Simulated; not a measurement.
## A series in volume scale on ScPt

All results are calculated. Periodic Kohn-Sham DFT of a crystal at fixed atoms, scaled to volume_scale times the given cell; pressure positive in compression, energy less spherical unpolarised free atoms, largest_vzz the field gradient of largest size among the nuclei.

The cell before it is scaled or strained (space group Pm-3m, No. 221):
```
ScPt
1.0
      3.2894     0.0000     0.0000
      0.0000     3.2894     0.0000
      0.0000     0.0000     3.2894
Sc Pt
1 1
Direct
  0.50000 0.50000 0.50000
  0.00000 0.00000 0.00000
```

Settings of every row: method frozen-core PAW; functional PBE; relativity scalar; k mesh 12x12x12; filling fermi-dirac; smearing width 0.08 eV; wave cutoff 420 eV; paw set soft_2.

Atom start moment: 0 on all atoms.

Limits: no spin-orbit coupling on heavy atoms; the cell comes from a prototype or a list of computed structures and needn't be the stable phase.

```csv
row,volume scale,V (Å³/atom),pressure (GPa)
1,0.9405,16.737,12.127
2,0.98,17.44,?
3,1,17.796,1.942
4,1.02,18.152,-0.82
5,1.06,18.864,-5.528
```

Question: what pressure should row 2 give?

Worked fit of pressure. Take u = (V_r/V)^(2/3) − 1 with V_r = 17.974 Å³ an atom, which is twice the finite (Eulerian) strain; such expansions in the strain, on which the Birch-Murnaghan equation of state is built, carry the rest volume and the bulk modulus. The shown rows have u = 0.04868, 0.00666, -0.00655, -0.03171. Least squares give pressure = 0.5234 + 209.563 × u + 591.49 × u² GPa; a straight line predicts inner rows, each left out in turn, worse (root mean square 0.6 against 0.0076 GPa). The rows lie off it by 0.000, -0.003, 0.004, -0.001. The pressure vanishes at u = -0.0025, or V = 18.04 Å³ an atom, and there the bulk modulus at fixed shape and fractions is B = −V dP/dV = (2/3)(1 + u) dP/du = 137 GPa. The withheld row has u = 0.02031, so the fit gives 0.5234 + 209.563 × (0.02031) + 591.49 × (0.02031)² = 5.024 GPa.

The calculation gave 5.015 GPa. The fit lies 0.009 GPa (0.051 % of the column's range) above it; its largest miss of a shown row is 0.004 GPa.

Time and hardware: 5 timed runs behind this (inputs of 2 atoms) took 3.4 to 11 s of wall time each (median 3.7 s), on one thread of Intel Xeon 6975P-C (Granite Rapids). Launch command: `dft run input.yaml --threads 1 --pin off --max-ram 2048MiB --backend cpu --events-out ev --progress --plain --runs-dir out`. The hosts were shared with other jobs. The program was a development build.
